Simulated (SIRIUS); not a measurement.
**MgSe: equation of state with PBEsol**

The system is MgSe.

```
Se Mg
1.0
     0.00000    2.96893    2.96893
     2.96893    0.00000    2.96893
     2.96893    2.96893    0.00000
Se Mg
1 1
Direct
  0.75000 0.75000 0.75000
  0.00000 0.00000 0.00000
```

The cell comes from a database or a generator and needn't be the stable form of this composition.

| Item | Value |
| --- | --- |
| Program | SIRIUS 7.12.0 |
| Task | equation of state |
| Functional | PBEsol |
| Potentials or basis | PseudoDojo 0.4.1 PBEsol standard (scalar relativistic) |
| Cutoff | 1177 eV |
| Density cutoff | 4707 eV |
| k mesh | 8 × 8 × 8 |
| Occupations | fermi-dirac, width 0.05 eV |
| Spin | no spin polarisation |
| Libxc names | ["XC_GGA_X_PBE_SOL", "XC_GGA_C_PBE_SOL"] |
| Radial cutoff for the potentials' integrals | 6.5 bohr |

```yaml
Equilibrium_volume: 26.17 Å³/atom
Bulk_modulus: 48 GPa
Pressure_derivative_of_the_bulk_modulus: 4.1
```

Energy against volume, from the lowest point:
```
volume (Å³/atom)  energy (meV/atom)
          24.600              15.55
          25.123               6.68
          25.646               1.62
          26.170               0.00
          26.693               1.49
          27.216               5.79
          27.740              12.63
```

All runs of the series together: 6.7 min on 1 thread of AMD EPYC 7R43 64-Core Processor (Zen 3) (shared host).
